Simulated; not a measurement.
# Hf (Im-3m): a series of runs, part 2 of 2

**3. Relaxation of cell and atoms, LDA, target pressure 20 GPa, at which the enthalpy is minimised**

input.yaml reads:

```yaml
crystal:
  lattice:
    - [-1.805, 1.805, 1.805]
    - [1.805, -1.805, 1.805]
    - [1.805, 1.805, -1.805]
  atoms:
    - { symbol: Hf, position: [0.0, 0.0, 0.0] }
hamiltonian:
  xc: lda
  pseudopotentials: { kind: paw }
kpoints:
  mp_grid: { grid: [10, 10, 10] }
scf:
  occupations: { method: fermi_dirac, width: 0.05 }
output:
  forces: true
  stress: true
  eigenvalues: true
relax:
  f_tol: 0.01
  max_steps: 40
  cell: { stress_tol: 0.05, p_target: 20.0 }
```

Potentials or basis: built-in PAW.

Command:

```bash
dft run input.yaml --threads 2 --pin off --max-ram 5632MiB --backend cpu --events-out ev --progress --plain --runs-dir out
```

The log of the run:

```text
Warning: RAYON_NUM_THREADS=2 ignored (pool sized by the plan → 2); use --threads N
Engine: dft, aarch64-unknown-linux-gnu
Pseudopotentials: kind: paw
Pseudopotential: Hf, paw, valence charge 26, recommended cutoff 420 eV (normal), Hf.paw
Functional definition: SPW92
  exchange = slater_x
  correlation = pw_c
Crystal: 1 atoms, lattice volume = 23.523 Å³
Basis set: ecut = 420 eV, 459 PW (Γ)
Bands: 17, of which v1, the nominal top of the filled ones, is band 13 counted from 1 (12 counted from 0)
Symmetry: 48 space group operations
Space group: Im-3m (ITA 229), of the structure as read, at distance tolerance 2.9e-5 Å
k-points: 47 of 1000
Non-local potential: Hf, projectors of the file, l = 0: 3, l = 1: 2, l = 2: 2, l = 3: 3
PAW form: soft (Blöchl's): semilocal exchange-correlation on the pseudo side does not see the compensation charge
PAW frozen core: Hf, regenerated for the run's functional, and the local potential with it (the file was generated under x = pbe(κ = 0.804, μ = 0.2195149727645171), c = pbe(β = 0.06672455060314922))
PAW one-centre angular grid: Hf, 590 points (default); XC on 64 Gauss nodes
Initial density: superposition of atomic densities (neutral atoms: chi_scale 0, normalization atom), corrected by the library's trained network
Initial wavefunctions: pseudopotential atomic-orbital guess
Functional: x = slater, c = lda
SCF iter   1: F=—  HF=-15476.586189 eV  |F-HF|=—  |Δ(HF+E_count)|=         —  Δρ=5.70e-3  dr2=6.09e-3  ethr=1.77e-3  ⟨swp⟩=5.1  Hψ=3374  notcnv=0
preconditioner: auto → Kerker (q_TF=auto, 2.774 Å⁻¹)  [metal: Δε(μ)=0.017 eV  Ē_g=18.375 eV  σ=0.050 eV  W_gap=0.08  n_scr=12 (ndim 8)  ℏωp=37.5 eV  f_vac=0.000  D(μ)=1.76/eV (n_scr^D=18)]
SCF iter   2: F=—  HF=-15476.585221 eV  |F-HF|=—  |Δ(HF+E_count)|=   9.69e-4  Δρ=3.80e-3  dr2=2.76e-3  ethr=2.34e-5  ⟨swp⟩=1.3  Hψ=1205  notcnv=0
SCF iter   3: F=—  HF=-15476.585007 eV  |F-HF|=—  |Δ(HF+E_count)|=   2.14e-4  Δρ=1.18e-3  dr2=3.79e-4  ethr=1.06e-5  ⟨swp⟩=2.0  Hψ=1128  notcnv=0
SCF iter   4: F=—  HF=-15476.584654 eV  |F-HF|=—  |Δ(HF+E_count)|=   3.52e-4  Δρ=3.27e-4  dr2=8.76e-6  ethr=1.46e-6  ⟨swp⟩=2.0  Hψ=1378  notcnv=0
SCF iter   5: F=—  HF=-15476.584656 eV  |F-HF|=—  |Δ(HF+E_count)|=   1.84e-6  Δρ=4.64e-5  dr2=2.11e-7  ethr=3.37e-8  ⟨swp⟩=2.1  Hψ=1408  notcnv=0
SCF iter   6: F=-15476.584656 eV  HF=-15476.584656 eV  |F-HF|=9.35e-9  |Δ(HF+E_count)|=   1.90e-7  Δρ=1.03e-5  dr2=1.47e-8  ethr=3.85e-10  ⟨swp⟩=5.9  Hψ=3904  notcnv=0
SCF 1 converged in 6 iterations: F = -15476.584656 eV  dr2 = 1.47e-8
relax step   1: F+E_penalty+E_count = -15476.58465594 eV  Δ(F+E_penalty+E_count) = +0.000e0 eV  max|allowed force component| = 0.000e0 eV/Å  Δτ_max = 0.0000 Å  P = -12.638 GPa  Ω = 23.523 Å³  (6 SCF iters, dr2 threshold 1.00e-7 eV, accepted)
Crystal: 1 atoms, lattice volume = 20.248 Å³
Basis set: ecut = 420 eV, 381 PW (Γ)
Initial density: handed on by an earlier stage of this run
Initial wavefunctions: those handed on with the density
iter 1 solved again at ethr=6.56e-6 eV; its pass at ethr=3.10e-3 eV (dr2=1.71e-3 eV) is discarded
SCF iter   1: F=—  HF=-15476.720876 eV  |F-HF|=—  |Δ(HF+E_count)|=         —  Δρ=4.79e-3  dr2=1.89e-3  ethr=6.56e-6  ⟨swp⟩=2.1  Hψ=4925  notcnv=0
preconditioner: auto → Kerker (q_TF=auto, 2.844 Å⁻¹)  [metal: Δε(μ)=0.074 eV  Ē_g=18.579 eV  σ=0.050 eV  W_gap=0.33  n_scr=12 (ndim 8)  ℏωp=40.4 eV  f_vac=0.000  D(μ)=1.64/eV (n_scr^D=18)]
SCF iter   2: F=—  HF=-15476.719814 eV  |F-HF|=—  |Δ(HF+E_count)|=   1.06e-3  Δρ=2.00e-3  dr2=4.29e-4  ethr=6.56e-6  ⟨swp⟩=2.0  Hψ=1402  notcnv=0
SCF iter   3: F=—  HF=-15476.719679 eV  |F-HF|=—  |Δ(HF+E_count)|=   1.35e-4  Δρ=1.11e-3  dr2=1.42e-4  ethr=1.65e-6  ⟨swp⟩=2.0  Hψ=1316  notcnv=0
SCF iter   4: F=—  HF=-15476.719677 eV  |F-HF|=—  |Δ(HF+E_count)|=   2.05e-6  Δρ=4.33e-4  dr2=3.33e-5  ethr=5.47e-7  ⟨swp⟩=2.2  Hψ=1383  notcnv=0
[... 37 lines left out ...]
relax step   5: F+E_penalty+E_count = -15476.56760805 eV  Δ(F+E_penalty+E_count) = +6.183e-3 eV  max|allowed force component| = 0.000e0 eV/Å  Δτ_max = 0.0000 Å  P = +19.995 GPa  Ω = 17.659 Å³  energy of the carried Pulay correction = +1.094e-3 eV  (4 SCF iters, dr2 threshold 1.00e-7 eV, accepted)
Initial wavefunctions: pseudopotential atomic-orbital guess (no wavefunctions were taken with the density)
iter 1 solved again at ethr=4.04e-9 eV; its pass at ethr=3.10e-3 eV (dr2=1.05e-6 eV) is discarded
SCF iter   1: F=—  HF=-15476.566791 eV  |F-HF|=—  |Δ(HF+E_count)|=         —  Δρ=2.51e-4  dr2=9.51e-7  ethr=4.04e-9  ⟨swp⟩=4.1  Hψ=6367  notcnv=0
preconditioner: auto → Kerker (q_TF=auto, 2.910 Å⁻¹)  [metal: Δε(μ)=0.023 eV  Ē_g=19.106 eV  σ=0.050 eV  W_gap=0.11  n_scr=12 (ndim 8)  ℏωp=43.3 eV  f_vac=0.000  D(μ)=1.47/eV (n_scr^D=18)]
SCF iter   2: F=—  HF=-15476.566788 eV  |F-HF|=—  |Δ(HF+E_count)|=   3.75e-6  Δρ=1.60e-4  dr2=1.41e-6  ethr=3.66e-9  ⟨swp⟩=3.1  Hψ=1696  notcnv=0
SCF iter   3: F=—  HF=-15476.566787 eV  |F-HF|=—  |Δ(HF+E_count)|=   4.68e-7  Δρ=9.54e-5  dr2=3.57e-7  ethr=3.66e-9  ⟨swp⟩=2.1  Hψ=1343  notcnv=0
SCF iter   4: F=—  HF=-15476.566787 eV  |F-HF|=—  |Δ(HF+E_count)|=   6.05e-8  Δρ=8.90e-6  dr2=5.79e-9  ethr=1.37e-9  ⟨swp⟩=2.7  Hψ=1403  notcnv=0
SCF iter   5: F=—  HF=-15476.566787 eV  |F-HF|=—  |Δ(HF+E_count)|=   1.30e-8  Δρ=1.92e-6  dr2=1.57e-10  ethr=2.23e-11  ⟨swp⟩=2.2  Hψ=1459  notcnv=0
SCF iter   6: F=-15476.566787 eV  HF=-15476.566787 eV  |F-HF|=5.46e-12  |Δ(HF+E_count)|=  2.56e-10  Δρ=2.20e-7  dr2=4.12e-12  ethr=1.00e-12  ⟨swp⟩=5.4  Hψ=4866  notcnv=0
SCF 6 converged in 6 iterations: F = -15476.566787 eV  dr2 = 4.12e-12
relax step   6: F+E_penalty+E_count = -15476.56678715 eV  Δ(F+E_penalty+E_count) = +8.209e-4 eV  max|allowed force component| = 0.000e0 eV/Å  Δτ_max = 0.0000 Å  P = +19.989 GPa  Ω = 17.659 Å³  stress off target by 1.06e-2 GPa  SCF on the basis re-selected at this cell (its energy is not comparable with the rows above)  (6 SCF iters)
basis re-selected at this cell: Δ(F+E_penalty+E_count) = +8.209e-4 eV, ΔP = -0.006 GPa vs the last step (what re-selecting the basis moved, of the pressure what is left beyond the Pulay correction that the steps carried, after the strain that the cell walked since its last selection, with what the two solves' SCF thresholds leave and, on support functions, any second-order correction that the steps lacked; it is no measure of the basis error at this ecutwfc). The dense FFT grid was sized anew with the basis: this SCF ran on 20×20×20 points, the steps before it on 24×24×24, so part of this shift can come from that change (see relax.cell in the input reference). This SCF's stress stands 1.06e-2 GPa from its target on what of the cell is left free (relax.cell.stress_tol is 5.00e-2 GPa) and its largest allowed force component is 0.00e0 eV/Å (relax.f_tol is 1.00e-2 eV/Å): within both
SCF converged after 6 iterations
Free energy (F): -15476.566787 eV
Harris-Foulkes:  -15476.566787 eV  (|F-HF|=5.46e-12)
Internal energy: -15476.555508 eV  (E = F + TS)
E sigma→0 (E₀):  -15476.561148 eV
Entropy (-TS):   -0.011279 eV (-11.279 meV/atom)
Fermi energy:    24.933078 eV
--- Per-component energies (eV) ---
  E_band       = 186.246957
  E_kinetic    = 435.608748
  E_local      = -4434.760099  (includes V_loc(G=0)·N_el)
  E_nonlocal   = -1231.716745
  E_hartree    = 2140.018308
  E_xc         = -301.343732
  E_vxc        = -271.453738  (∫ρ·V_xc dr)
  E_paw        = -6688.257130  (= ΣΔE_a)
  E_vpaw       = 1408.532251  (= ΣTr[D̂ρ^β])
  E_aug_tail   = -0.000001  (compensation charges beyond the density's cutoff)
  E_ewald      = -5398.562099
  E_core_change = 2.457243  (= ΣΔE_core)
  E_smearing   = -0.011279  (= −TS)
  E_closure    = -0.000000  (closes the sum)
  Σ components = -15476.566787   (vs F -15476.566787, Δ=0.00e0)
--- Forces (eV/Å), atoms counted from 1 ---
  atom   1  Hf    -0.00000000    -0.00000000     0.00000000
  max |Σ_I F_I| component: 1.00e-30 eV/Å
--- Stress (GPa, compression-positive) ---
       19.989421      -0.000000      -0.000000
        0.000000      19.989421       0.000000
       -0.000000      -0.000000      19.989421
  P = ⅓ Tr σ = 19.9894 GPa (199.894 kbar)
--- Band table (eV; the first three rows and the last of 47) ---
  k-point 0: bands = ["-36.1474", "-4.0581", "-4.0581", "-4.0581", "13.9019", "13.9019", "13.9019", "14.0500", "14.0500", "14.0500", "14.1114", "17.2336", "26.4644", "26.4644", "26.4644", "29.9937", "29.9937"]
  k-point 1: bands = ["-36.1294", "-4.2438", "-4.1123", "-4.0599", "13.9063", "13.9114", "13.9121", "14.0401", "14.0458", "14.0464", "14.0985", "17.7237", "26.1298", "26.3279", "26.9625", "29.4926", "29.9889"]
  k-point 2: bands = ["-36.0818", "-4.7074", "-4.2520", "-4.0649", "13.9158", "13.9378", "13.9396", "14.0165", "14.0239", "14.0392", "14.0796", "18.9796", "25.3676", "25.7324", "28.3999", "29.2168", "30.0727"]
  k-point 46: bands = ["-35.8181", "-5.2385", "-5.2385", "-5.2385", "13.8810", "13.9708", "13.9708", "13.9708", "14.0688", "14.0688", "14.0688", "21.1395", "21.1395", "33.5209", "33.5209", "33.5209", "34.3853"]
--- Relaxed structure (5 steps of the walk, 5 accepted, 1 SCFs on fresh bases) ---
  F+E_penalty+E_count = -15476.56678715 eV   max|allowed force component| = 0.000e0 eV/Å   (the final SCF, on the basis selected at the relaxed cell)
  cell:  # Å, volume = 17.6592 Å³
    - [-1.640477653033608, 1.640477653033608, 1.640477653033608]
    - [1.640477653033608, -1.640477653033608, 1.640477653033608]
    - [1.640477653033608, 1.640477653033608, -1.640477653033608]
  atoms:
    - { symbol: Hf, position: [0.0, 0.0, 0.0] }
```

Wall time 5.1 s (2 threads of Arm Neoverse V1, shared host); peak memory 0.3 GiB.

What came out:

```
Free energy                                            : -15476.5668 eV
Relaxed volume                                         : 17.66 Å³/atom
Relaxed cell                                           : a = 2.841 Å, b = 2.841 Å, c = 2.841 Å, α = 109.47°, β = 109.47°, γ = 109.47°
Space group after relaxing (to 0.05 Å)                 : Im-3m (No. 229)
Energy change on relaxing (the enthalpy is what falls) : +17.9 meV/atom
Ionic steps                                            : 6
Pressure after relaxing                                : 20.0 GPa
Band gap on the k mesh                                 : none (metal or under the smearing width)
```

The path:
```
step  energy change (eV)  largest force (eV/Å)  volume (Å³)
   1              0.0000                0.0000        23.52
   2             -0.1350                0.0000        20.25
   3              0.0617                0.0000        17.33
   4              0.0109                0.0000        17.71
   5              0.0170                0.0000        17.66
   6              0.0179                0.0000        17.66
```

Final structure:
```
Hf
1.0
    -1.64048    1.64048    1.64048
     1.64048   -1.64048    1.64048
     1.64048    1.64048   -1.64048
Hf
1
Direct
  0.00000 0.00000 0.00000
```

Levels at points of the mesh, in eV from the Fermi level:
| k point | band 9 | band 10 | band 11 | band 12 | band 13 | band 14 | band 15 | band 16 | band 17 |
| --- | --- | --- | --- | --- | --- | --- | --- | --- | --- |
| (0.00, 0.00, 0.00) | -10.88 | -10.88 | -10.82 | -7.70 | 1.53 | 1.53 | 1.53 | 5.06 | 5.06 |
| (0.00, 0.00, -0.50) | -10.89 | -10.89 | -10.86 | -4.23 | -1.10 | 2.39 | 5.06 | 6.31 | 9.80 |
| (-0.50, -0.50, -0.50) | -10.86 | -10.86 | -10.86 | -3.79 | -3.79 | 8.59 | 8.59 | 8.59 | 9.45 |

Caveat: the volume moved by over 15 %; the plane-wave basis is chosen anew once the cell has moved, so the energies of steps on either side of that aren't comparable; the PAW data sets come from PBE, with cores solved anew for the run's functional, which leaves a small shift of forces and pressure.

**4. Relaxation of cell and atoms, LDA, target pressure 30 GPa, at which the enthalpy is minimised**

Changes to input.yaml since step 3:

```diff
@@ -21,2 +21,2 @@
   max_steps: 40
-  cell: { stress_tol: 0.05, p_target: 20.0 }
+  cell: { stress_tol: 0.05, p_target: 30.0 }
```

Command:

```bash
dft run input.yaml --threads 2 --pin off --max-ram 5632MiB --backend cpu --events-out ev --progress --plain --runs-dir out
```

Wall time 5.9 s (2 threads of Arm Neoverse V1, shared host); peak memory 0.29 GiB.

Results (log left out):

```yaml
Free_energy: -15476.4247 eV
Relaxed_volume: 16.74 Å³/atom
Relaxed_cell: a = 2.791 Å, b = 2.791 Å, c = 2.791 Å, α = 109.47°, β = 109.47°, γ = 109.47°
Space_group_after_relaxing_to_0.05_Å: Im-3m (No. 229)
Energy_change_on_relaxing_the_enthalpy_is_what_falls: +160.0 meV/atom
Ionic_steps: 7
Pressure_after_relaxing: 30.0 GPa
Band_gap_on_the_k_mesh: none (metal or under the smearing width)
```

The path:
```tsv
step	energy change (eV)	largest force (eV/Å)	volume (Å³)
1	0.0000	0.0000	23.52
2	-0.1350	0.0000	20.25
3	0.0671	0.0000	17.29
4	0.1814	0.0000	16.62
5	0.1577	0.0000	16.75
6	0.1590	0.0000	16.74
7	0.1600	0.0000	16.74
```

Final structure:
```
CELL_PARAMETERS angstrom
-1.61154 1.61154 1.61154
1.61154 -1.61154 1.61154
1.61154 1.61154 -1.61154
ATOMIC_POSITIONS crystal
Hf 0.00000 0.00000 0.00000
```

Levels at points of the mesh, in eV from the Fermi level:
```csv
k point,band 11,band 12,band 13,band 14,band 15,band 16
"(0.00, 0.00, 0.00)",-10.68,-7.79,1.57,1.57,1.57,5.28
"(0.00, 0.00, -0.50)",-10.72,-4.42,-1.24,2.81,5.33,6.64
"(-0.50, -0.50, -0.50)",-10.73,-4.09,-4.09,9.09,9.09,9.09
```

Caveat: the volume moved by over 15 %; the plane-wave basis is chosen anew once the cell has moved, so the energies of steps on either side of that aren't comparable; the PAW data sets come from PBE, with cores solved anew for the run's functional, which leaves a small shift of forces and pressure. LDA usually gives volumes a few per cent too small.

**5. Summary**

```csv
cell,target pressure (GPa),gap on the mesh (eV),pressure (GPa)
relaxed to 10 GPa,10,none,10.0
relaxed to 20 GPa,20,none,20.0
relaxed to 30 GPa,30,none,30.0
```

Alike in all rows: task relaxation of cell and atoms; level LDA; potentials or basis built-in PAW; no spin polarisation; k mesh 10 × 10 × 10; cutoff (eV) 420; smearing fermi-dirac 0.05 eV.

Caveats: the volume moved by over 15 %; the plane-wave basis is chosen anew once the cell has moved, so the energies of steps on either side of that aren't comparable; the PAW data sets come from PBE, with cores solved anew for the run's functional, which leaves a small shift of forces and pressure.

Absolute energies hang on the potentials; compare differences alone.
